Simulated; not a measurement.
# TiBr2 (P-3m1): further runs, part 2 of 2

## (4) Relaxation of cell and atoms, PBEsol, target pressure 5 GPa, at which the enthalpy is minimised

input.yaml reads:

```yaml
crystal:
  lattice:
    - [3.629, 0.0, 0.0]
    - [-1.8145, 3.1428061903, 0.0]
    - [0.0, 0.0, 6.492]
  atoms:
    - { symbol: Br, position: [0.6666666667, 0.3333333333, 0.75] }
    - { symbol: Br, position: [0.3333333333, 0.6666666667, 0.25] }
    - { symbol: Ti, position: [0.0, 0.0, 0.0] }
hamiltonian:
  xc: pbesol
  pseudopotentials: { kind: paw }
kpoints:
  mp_grid: { grid: [8, 8, 4] }
scf:
  occupations: { method: fermi_dirac, width: 0.05 }
output:
  forces: true
  stress: true
  eigenvalues: true
relax:
  f_tol: 0.01
  max_steps: 40
  cell: { stress_tol: 0.05, p_target: 5.0 }
```

Command:

```
$ dft run input.yaml --threads 2 --pin off --max-ram 5632MiB --backend cpu --events-out ev --progress --plain --runs-dir out
```

Run time: 6.1 s. Hardware: 2 threads of Intel Xeon 6975P-C (Granite Rapids), shared host; peak memory 0.44 GiB.

Results (log left out):

```yaml
Free_energy: -7950.0317 eV
Relaxed_volume: 20.08 Å³/atom
Relaxed_cell: a = 3.334 Å, b = 3.334 Å, c = 6.259 Å, α = 90.00°, β = 90.00°, γ = 120.00°
Space_group_after_relaxing_to_0.05_Å: P-3m1 (No. 164)
Energy_change_on_relaxing_the_enthalpy_is_what_falls: -8.0 meV/atom
Ionic_steps: 7
Pressure_after_relaxing: 5.0 GPa
Largest_force_after_relaxing: 0.003 eV/Å
Band_gap_on_the_k_mesh: none (metal or under the smearing width)
```

Forces on the atoms (eV/Å):
```
Br   0.000  0.000 -0.003
Br   0.000  0.000  0.003
Ti   0.000  0.000  0.000
```

The path:
| step | energy change (eV) | largest force (eV/Å) | volume (Å³) |
| --- | --- | --- | --- |
| 1 | 0.0000 | 0.3335 | 74.04 |
| 2 | -0.0896 | 0.3448 | 65.24 |
| 3 | 0.1553 | 0.6257 | 56.80 |
| 4 | -0.0485 | 0.1218 | 61.10 |
| 5 | -0.0339 | 0.0351 | 60.52 |
| 6 | -0.0261 | 0.0031 | 60.25 |
| 7 | -0.0241 | 0.0032 | 60.25 |

Final structure:
```
Br Ti
1.0
     3.33399    0.00000    0.00000
    -1.66699    2.88732    0.00000
     0.00000    0.00000    6.25852
Br Ti
2 1
Direct
  0.66667 0.33333 0.73060
  0.33333 0.66667 0.26940
  0.00000 0.00000 0.00000
```

Levels at points of the mesh, in eV from the Fermi level:
| k point | band 11 | band 12 | band 13 | band 14 | band 15 | band 16 |
| --- | --- | --- | --- | --- | --- | --- |
| (0.00, 0.00, 0.00) | -2.46 | -2.46 | -0.86 | 0.07 | 0.07 | 1.54 |
| (0.00, 0.00, -0.50) | -2.65 | -2.65 | -0.23 | 0.06 | 0.06 | 1.75 |
| (0.00, -0.50, 0.00) | -4.36 | -4.01 | -1.34 | 1.41 | 1.41 | 2.13 |
| (0.00, -0.50, -0.50) | -4.46 | -3.62 | -1.49 | 1.41 | 1.53 | 1.76 |

Caveat: the volume moved by over 15 %; the plane-wave basis is chosen anew once the cell has moved, so the energies of steps on either side of that aren't comparable; this functional lacks dispersion, which binds the layers, so the pressure and a relaxed spacing across them are unreliable; semilocal functionals often make such compounds metallic where correlation or magnetic order opens a gap, which also shifts bond lengths; the PAW data sets come from PBE, with cores solved anew for the run's functional, which leaves a small shift of forces and pressure.

## (5) Relaxation of cell and atoms, PBEsol, target pressure 10 GPa, at which the enthalpy is minimised

Edit input.yaml of step 4 so:

```diff
@@ -23,2 +23,2 @@
   max_steps: 40
-  cell: { stress_tol: 0.05, p_target: 5.0 }
+  cell: { stress_tol: 0.05, p_target: 10.0 }
```

Potentials or basis: built-in PAW.

Command:

```
$ dft run input.yaml --threads 2 --pin off --max-ram 5632MiB --backend cpu --events-out ev --progress --plain --runs-dir out
```

What it wrote:

```text
Warning: RAYON_NUM_THREADS=2 ignored (pool sized by the plan → 2); use --threads N
[... 7 set-up lines as earlier in the session ...]
Crystal: 3 atoms, lattice volume = 74.043 Å³
Basis set: ecut = 420 eV, 1449 PW (Γ), exchange–correlation on 50×50×90 points (8 copies of the dense FFT grid, shifted against one another)
Bands: 17, of which v1, the nominal top of the filled ones, is band 13 counted from 1 (12 counted from 0)
[... 2 set-up lines as earlier in the session ...]
k-points: 35 of 256
[... 10 set-up lines as earlier in the session ...]
SCF iter   1: F=—  HF=-7950.010660 eV  |F-HF|=—  |Δ(HF+E_count)|=         —  Δρ=3.53e-3  dr2=1.57e-2  ethr=1.77e-3  ⟨swp⟩=6.0  Hψ=3214  notcnv=0
preconditioner: auto → LDOS  [metal: Δε(μ)=0.002 eV  Ē_g=8.258 eV  σ=0.050 eV  W_gap=0.01  n_scr=22 (ndim 8)  ℏωp=18.3 eV  f_vac=0.027  D(μ)=3.57/eV (n_scr^D=36)  β→1.0]
SCF iter   2: F=—  HF=-7950.008497 eV  |F-HF|=—  |Δ(HF+E_count)|=   2.16e-3  Δρ=1.98e-3  dr2=2.87e-3  ethr=6.05e-5  ⟨swp⟩=2.0  Hψ=1430  notcnv=0
SCF iter   3: F=—  HF=-7950.007649 eV  |F-HF|=—  |Δ(HF+E_count)|=   8.48e-4  Δρ=3.56e-4  dr2=2.09e-4  ethr=1.10e-5  ⟨swp⟩=2.0  Hψ=1181  notcnv=0
[... 82 lines left out ...]
SCF converged after 7 iterations
Free energy (F): -7949.854616 eV
Harris-Foulkes:  -7949.854616 eV  (|F-HF|=9.09e-13)
Internal energy: -7949.835815 eV  (E = F + TS)
E sigma→0 (E₀):  -7949.845216 eV
Entropy (-TS):   -0.018801 eV (-6.267 meV/atom)
Fermi energy:    11.525656 eV
--- Per-component energies (eV) ---
  E_band       = -153.319343
  E_kinetic    = 547.928860
  E_local      = -1534.985206  (includes V_loc(G=0)·N_el)
  E_nonlocal   = 153.282931
  E_hartree    = 605.051950
  E_xc         = -623.499007
  E_vxc        = -334.257014  (∫ρ·V_xc dr)
  E_paw        = -5429.512595  (= ΣΔE_a)
  E_vpaw       = -195.392948  (= ΣTr[D̂ρ^β])
  E_aug_tail   = 0.000105  (compensation charges beyond the density's cutoff)
  E_ewald      = -1668.426779
  E_core_change = 0.323925  (= ΣΔE_core)
  E_smearing   = -0.018801  (= −TS)
  E_closure    = 0.000000  (closes the sum)
  Σ components = -7949.854616   (vs F -7949.854616, Δ=0.00e0)
--- Forces (eV/Å), atoms counted from 1 ---
  atom   1  Br     0.00000000     0.00000000    -0.00067996
  atom   2  Br    -0.00000000    -0.00000000     0.00067996
  atom   3  Ti    -0.00000000    -0.00000000     0.00000000
  max |Σ_I F_I| component: 2.17e-19 eV/Å
--- Stress (GPa, compression-positive) ---
       10.003026       0.000000       0.000000
        0.000000      10.003026       0.000000
       -0.000000       0.000000      10.003750
  P = ⅓ Tr σ = 10.0033 GPa (100.033 kbar)
--- Band table (eV; the first three rows and the last of 35) ---
  k-point 0: bands = ["-45.7831", "-22.2501", "-22.1200", "-22.1200", "-6.9730", "-5.8158", "3.0651", "7.6983", "7.6983", "7.9991", "9.2318", "9.2318", "10.5252", "11.6302", "11.6302", "13.1063", "13.1063"]
  k-point 1: bands = ["-45.7831", "-22.2502", "-22.1200", "-22.1200", "-6.8310", "-6.0144", "3.6028", "6.8313", "7.7645", "7.7645", "9.0931", "9.0931", "11.0149", "11.6201", "11.6201", "13.2614", "13.2614"]
  k-point 2: bands = ["-45.7831", "-22.2503", "-22.1200", "-22.1200", "-6.5141", "-6.3859", "4.9950", "5.0283", "7.8436", "7.8436", "8.9463", "8.9463", "11.2739", "11.6101", "11.6101", "13.4161", "13.4161"]
  k-point 34: bands = ["-45.7584", "-22.2909", "-22.2333", "-22.1920", "-5.2424", "-5.0901", "4.1414", "4.2502", "5.3974", "5.4627", "6.3440", "6.6827", "11.2412", "12.0686", "12.8695", "13.7619", "14.3924"]
--- Relaxed structure (6 steps of the walk, 6 accepted, 1 SCFs on fresh bases) ---
  F+E_penalty+E_count = -7949.85461617 eV   max|allowed force component| = 6.800e-4 eV/Å   (the final SCF, on the basis selected at the relaxed cell)
  cell:  # Å, volume = 56.3631 Å³
    - [3.271744484838961, -3.550791296415898e-33, 0.0]
    - [-1.6358722424194805, 2.8334138385621714, 5.842643385842412e-32]
    - [0.0, 1.2068972301809268e-31, 6.080030673124538]
  atoms:
    - { symbol: Br, position: [0.6666666666666666, 0.3333333333333333, 0.7227831955558611] }
    - { symbol: Br, position: [0.3333333333333333, 0.6666666666666666, 0.2772168044441389] }
    - { symbol: Ti, position: [-2.4512233052373597e-34, -4.902446610474719e-34, -1.0542197943230523e-81] }
```

Run time: 5.8 s. Hardware: 2 threads of Intel Xeon 6975P-C (Granite Rapids), shared host; peak memory 0.43 GiB.

What came out:

```
Free energy                                            : -7949.8546 eV
Relaxed volume                                         : 18.79 Å³/atom
Relaxed cell                                           : a = 3.272 Å, b = 3.272 Å, c = 6.080 Å, α = 90.00°, β = 90.00°, γ = 120.00°
Space group after relaxing (to 0.05 Å)                 : P-3m1 (No. 164)
Energy change on relaxing (the enthalpy is what falls) : +51.0 meV/atom
Ionic steps                                            : 7
Pressure after relaxing                                : 10.0 GPa
Band gap on the k mesh                                 : none (metal or under the smearing width)
```

Step by step:
| step | energy change (eV) | largest force (eV/Å) | volume (Å³) |
| --- | --- | --- | --- |
| 1 | 0.0000 | 0.3335 | 74.04 |
| 2 | -0.0706 | 0.4765 | 64.69 |
| 3 | 0.1890 | 0.2615 | 55.87 |
| 4 | 0.1344 | 0.0951 | 56.64 |
| 5 | 0.1538 | 0.0054 | 56.31 |
| 6 | 0.1505 | 0.0003 | 56.36 |
| 7 | 0.1530 | 0.0007 | 56.36 |

Final structure:
```
CELL_PARAMETERS angstrom
3.27174 0.00000 0.00000
-1.63587 2.83341 0.00000
0.00000 0.00000 6.08003
ATOMIC_POSITIONS crystal
Br 0.66667 0.33333 0.72278
Br 0.33333 0.66667 0.27722
Ti 0.00000 0.00000 0.00000
```

Caveat: the volume moved by over 15 %; the plane-wave basis is chosen anew once the cell has moved, so the energies of steps on either side of that aren't comparable; this functional lacks dispersion, which binds the layers, so the pressure and a relaxed spacing across them are unreliable; semilocal functionals often make such compounds metallic where correlation or magnetic order opens a gap, which also shifts bond lengths; the PAW data sets come from PBE, with cores solved anew for the run's functional, which leaves a small shift of forces and pressure.

## (6) Relaxation of cell and atoms, PBEsol, target pressure 20 GPa, at which the enthalpy is minimised

Edit input.yaml of step 5 so:

```diff
@@ -23,2 +23,2 @@
   max_steps: 40
-  cell: { stress_tol: 0.05, p_target: 10.0 }
+  cell: { stress_tol: 0.05, p_target: 20.0 }
```

Potentials or basis: built-in PAW.

Command:

```
$ dft run input.yaml --threads 2 --pin off --max-ram 5632MiB --backend cpu --events-out ev --progress --plain --runs-dir out
```

Run time: 6.6 s. Hardware: 2 threads of Intel Xeon 6975P-C (Granite Rapids), shared host; peak memory 0.44 GiB.

The run converged. Its results:

```
Free energy                                            : -7949.4187 eV
Relaxed volume                                         : 17.19 Å³/atom
Relaxed cell                                           : a = 3.180 Å, b = 3.180 Å, c = 5.890 Å, α = 90.00°, β = 90.00°, γ = 120.00°
Space group after relaxing (to 0.05 Å)                 : P-3m1 (No. 164)
Energy change on relaxing (the enthalpy is what falls) : +196.3 meV/atom
Ionic steps                                            : 8
Pressure after relaxing                                : 20.0 GPa
Band gap on the k mesh                                 : none (metal or under the smearing width)
```

The path:
```tsv
step	energy change (eV)	largest force (eV/Å)	volume (Å³)
1	0.0000	0.3335	74.04
2	-0.0476	0.6257	64.28
3	0.2327	0.4881	55.44
4	0.9724	0.7663	49.16
5	0.5348	0.1279	52.00
6	0.5894	0.0020	51.54
7	0.5861	0.0005	51.57
8	0.5889	0.0011	51.57
```

Final structure:
```cif
data_structure
_symmetry_space_group_name_H-M 'P 1'
_symmetry_Int_Tables_number 1
_cell_length_a 3.1796
_cell_length_b 3.1796
_cell_length_c 5.8904
_cell_angle_alpha 90.000
_cell_angle_beta 90.000
_cell_angle_gamma 120.000
_cell_volume 51.57
loop_
_atom_site_label
_atom_site_type_symbol
_atom_site_fract_x
_atom_site_fract_y
_atom_site_fract_z
_atom_site_occupancy
Br1 Br 0.66667 0.33333 0.71479 1
Br2 Br 0.33333 0.66667 0.28521 1
Ti1 Ti 0.00000 0.00000 0.00000 1
```

Levels at points of the mesh, in eV from the Fermi level:
| k point | band 11 | band 12 | band 13 | band 14 | band 15 | band 16 |
| --- | --- | --- | --- | --- | --- | --- |
| (0.00, 0.00, 0.00) | -2.03 | -2.03 | -1.23 | 0.15 | 0.15 | 1.67 |
| (0.00, 0.00, -0.50) | -2.45 | -2.45 | -0.27 | 0.12 | 0.12 | 2.12 |
| (0.00, -0.50, 0.00) | -4.33 | -4.16 | -1.64 | 1.40 | 1.80 | 2.56 |
| (0.00, -0.50, -0.50) | -4.25 | -3.35 | -1.87 | 1.80 | 1.83 | 1.84 |

Caveat: the volume moved by over 15 %; the plane-wave basis is chosen anew once the cell has moved, so the energies of steps on either side of that aren't comparable; this functional lacks dispersion, which binds the layers, so the pressure and a relaxed spacing across them are unreliable; semilocal functionals often make such compounds metallic where correlation or magnetic order opens a gap, which also shifts bond lengths; the PAW data sets come from PBE, with cores solved anew for the run's functional, which leaves a small shift of forces and pressure.

## (7) Relaxation of cell and atoms, PBEsol, target pressure 30 GPa, at which the enthalpy is minimised

Edit input.yaml of step 6 so:

```diff
@@ -23,2 +23,2 @@
   max_steps: 40
-  cell: { stress_tol: 0.05, p_target: 20.0 }
+  cell: { stress_tol: 0.05, p_target: 30.0 }
```

Potentials or basis: built-in PAW.

Command:

```
$ dft run input.yaml --threads 2 --pin off --max-ram 5632MiB --backend cpu --events-out ev --progress --plain --runs-dir out
```

What it wrote:

```text
Warning: RAYON_NUM_THREADS=2 ignored (pool sized by the plan → 2); use --threads N
[... 7 set-up lines as earlier in the session ...]
Crystal: 3 atoms, lattice volume = 74.043 Å³
Basis set: ecut = 420 eV, 1449 PW (Γ), exchange–correlation on 50×50×90 points (8 copies of the dense FFT grid, shifted against one another)
Bands: 17, of which v1, the nominal top of the filled ones, is band 13 counted from 1 (12 counted from 0)
[... 2 set-up lines as earlier in the session ...]
k-points: 35 of 256
[... 10 set-up lines as earlier in the session ...]
SCF iter   1: F=—  HF=-7950.010660 eV  |F-HF|=—  |Δ(HF+E_count)|=         —  Δρ=3.53e-3  dr2=1.57e-2  ethr=1.77e-3  ⟨swp⟩=6.0  Hψ=3214  notcnv=0
preconditioner: auto → LDOS  [metal: Δε(μ)=0.002 eV  Ē_g=8.258 eV  σ=0.050 eV  W_gap=0.01  n_scr=22 (ndim 8)  ℏωp=18.3 eV  f_vac=0.027  D(μ)=3.57/eV (n_scr^D=36)  β→1.0]
SCF iter   2: F=—  HF=-7950.008497 eV  |F-HF|=—  |Δ(HF+E_count)|=   2.16e-3  Δρ=1.98e-3  dr2=2.87e-3  ethr=6.05e-5  ⟨swp⟩=2.0  Hψ=1430  notcnv=0
SCF iter   3: F=—  HF=-7950.007649 eV  |F-HF|=—  |Δ(HF+E_count)|=   8.48e-4  Δρ=3.56e-4  dr2=2.09e-4  ethr=1.10e-5  ⟨swp⟩=2.0  Hψ=1181  notcnv=0
[... 93 lines left out ...]
SCF converged after 7 iterations
Free energy (F): -7948.925530 eV
Harris-Foulkes:  -7948.925530 eV  (|F-HF|=1.82e-12)
Internal energy: -7948.910353 eV  (E = F + TS)
E sigma→0 (E₀):  -7948.917941 eV
Entropy (-TS):   -0.015176 eV (-5.059 meV/atom)
Fermi energy:    14.059526 eV
--- Per-component energies (eV) ---
  E_band       = -92.124029
  E_kinetic    = 557.449273
  E_local      = -1347.935700  (includes V_loc(G=0)·N_el)
  E_nonlocal   = 154.418901
  E_hartree    = 539.672154
  E_xc         = -627.307181
  E_vxc        = -339.209407  (∫ρ·V_xc dr)
  E_paw        = -5430.104744  (= ΣΔE_a)
  E_vpaw       = -196.191560  (= ΣTr[D̂ρ^β])
  E_aug_tail   = 0.000136  (compensation charges beyond the density's cutoff)
  E_ewald      = -1795.427118
  E_core_change = 0.323925  (= ΣΔE_core)
  E_smearing   = -0.015176  (= −TS)
  E_closure    = -0.000000  (closes the sum)
  Σ components = -7948.925530   (vs F -7948.925530, Δ=0.00e0)
--- Forces (eV/Å), atoms counted from 1 ---
  atom   1  Br    -0.00000000     0.00000000    -0.00123924
  atom   2  Br     0.00000000    -0.00000000     0.00123924
  atom   3  Ti     0.00000000     0.00000000     0.00000000
  max |Σ_I F_I| component: 2.17e-19 eV/Å
--- Stress (GPa, compression-positive) ---
       29.977473       0.000000      -0.000000
        0.000000      29.977473       0.000000
       -0.000000       0.000000      29.955791
  P = ⅓ Tr σ = 29.9702 GPa (299.702 kbar)
--- Band table (eV; the first three rows and the last of 35) ---
  k-point 0: bands = ["-43.0532", "-19.6233", "-19.3486", "-19.3486", "-5.4638", "-3.6354", "4.6240", "10.3233", "10.3233", "10.9161", "12.2454", "12.2454", "12.6380", "14.2539", "14.2539", "15.8172", "15.8172"]
  k-point 1: bands = ["-43.0532", "-19.6239", "-19.3486", "-19.3486", "-5.2786", "-3.9339", "5.3005", "9.3546", "10.4298", "10.4298", "11.9917", "11.9917", "13.4258", "14.2357", "14.2357", "16.1044", "16.1044"]
  k-point 2: bands = ["-43.0532", "-19.6244", "-19.3485", "-19.3485", "-4.9606", "-4.3579", "6.6651", "7.5188", "10.5693", "10.5693", "11.7230", "11.7230", "13.7865", "14.2178", "14.2178", "16.3860", "16.3860"]
  k-point 34: bands = ["-43.0047", "-19.6386", "-19.5403", "-19.5169", "-3.0079", "-2.7162", "5.8755", "5.8859", "7.1805", "7.5712", "8.6396", "9.1392", "13.5954", "14.5277", "15.8076", "16.8032", "17.5872"]
--- Relaxed structure (7 steps of the walk, 7 accepted, 1 SCFs on fresh bases) ---
  F+E_penalty+E_count = -7948.92552954 eV   max|allowed force component| = 1.239e-3 eV/Å   (the final SCF, on the basis selected at the relaxed cell)
  cell:  # Å, volume = 48.3737 Å³
    - [3.110428641595692, 0.0, 8.876978241039744e-34]
    - [-1.555214320797846, 2.6937102202805923, -2.196937717568193e-32]
    - [1.588022671290693e-33, -4.4464634796139414e-32, 5.773489684595853]
  atoms:
    - { symbol: Br, position: [0.6666666666666667, 0.33333333333333337, 0.7102087557584716] }
    - { symbol: Br, position: [0.33333333333333337, 0.6666666666666667, 0.28979124424152836] }
    - { symbol: Ti, position: [2.949370115561996e-34, 7.09620635674184e-35, 3.2944368572595385e-83] }
```

Wall time 6.9 s (2 threads of Intel Xeon 6975P-C (Granite Rapids), shared host); peak memory 0.44 GiB.

Results:

```
Free energy                                            : -7948.9255 eV
Relaxed volume                                         : 16.12 Å³/atom
Relaxed cell                                           : a = 3.110 Å, b = 3.110 Å, c = 5.773 Å, α = 90.00°, β = 90.00°, γ = 120.00°
Space group after relaxing (to 0.05 Å)                 : P-3m1 (No. 164)
Energy change on relaxing (the enthalpy is what falls) : +360.7 meV/atom
Ionic steps                                            : 8
Pressure after relaxing                                : 30.0 GPa
Band gap on the k mesh                                 : none (metal or under the smearing width)
```

Step by step:
```tsv
step	energy change (eV)	largest force (eV/Å)	volume (Å³)
1	0.0000	0.3335	74.04
2	-0.0346	0.7036	64.12
3	0.3045	1.0032	55.20
4	1.2804	0.4978	47.47
5	1.0160	0.1590	48.72
6	1.0819	0.0209	48.36
7	1.0789	0.0005	48.37
8	1.0821	0.0012	48.37
```

Final structure:
```yaml
crystal:
  lattice:
    - [3.11043, 0.00000, 0.00000]
    - [-1.55521, 2.69371, 0.00000]
    - [0.00000, 0.00000, 5.77349]
  atoms:
    - { symbol: Br, position: [0.66667, 0.33333, 0.71021] }
    - { symbol: Br, position: [0.33333, 0.66667, 0.28979] }
    - { symbol: Ti, position: [0.00000, 0.00000, 0.00000] }
```

Levels at points of the mesh, in eV from the Fermi level:
```
             k point  band 9  band 10  band 11  band 12  band 13  band 14  band 15  band 16  band 17
  (0.00, 0.00, 0.00)   -3.74    -3.14    -1.81    -1.81    -1.42     0.19     0.19     1.76     1.76
 (0.00, 0.00, -0.50)   -3.49    -3.49    -2.34    -2.34    -0.27     0.16     0.16     2.33     2.33
 (0.00, -0.50, 0.00)   -6.06    -5.70    -4.32    -4.23    -1.78     1.36     2.01     2.78     3.01
(0.00, -0.50, -0.50)   -6.32    -5.02    -4.17    -3.22    -2.06     1.88     1.99     2.01     2.53
```

Caveat: the volume moved by over 15 %; the plane-wave basis is chosen anew once the cell has moved, so the energies of steps on either side of that aren't comparable; this functional lacks dispersion, which binds the layers, so the pressure and a relaxed spacing across them are unreliable; semilocal functionals often make such compounds metallic where correlation or magnetic order opens a gap, which also shifts bond lengths; the PAW data sets come from PBE, with cores solved anew for the run's functional, which leaves a small shift of forces and pressure.

## (8) Summary

| cell | target pressure (GPa) | gap on the mesh (eV) | pressure (GPa) |
| --- | --- | --- | --- |
| relaxed | 0 | none | 0.0 |
| relaxed to 2 GPa | 2 | none | 2.0 |
| relaxed to 5 GPa | 5 | none | 5.0 |
| relaxed to 10 GPa | 10 | none | 10.0 |
| relaxed to 20 GPa | 20 | none | 20.0 |
| relaxed to 30 GPa | 30 | none | 30.0 |

Alike in all rows: task relaxation of cell and atoms; level PBEsol; potentials or basis built-in PAW; no spin polarisation; k mesh 8 × 8 × 4; cutoff (eV) 420; smearing fermi-dirac 0.05 eV.

Caveats: the plane-wave basis is chosen anew once the cell has moved, so the energies of steps on either side of that aren't comparable; this functional lacks dispersion, which binds the layers, so the pressure and a relaxed spacing across them are unreliable; semilocal functionals often make such compounds metallic where correlation or magnetic order opens a gap, which also shifts bond lengths; the PAW data sets come from PBE, with cores solved anew for the run's functional, which leaves a small shift of forces and pressure; the volume moved by over 15 % (some runs).

Absolute energies hang on the potentials; compare differences alone.
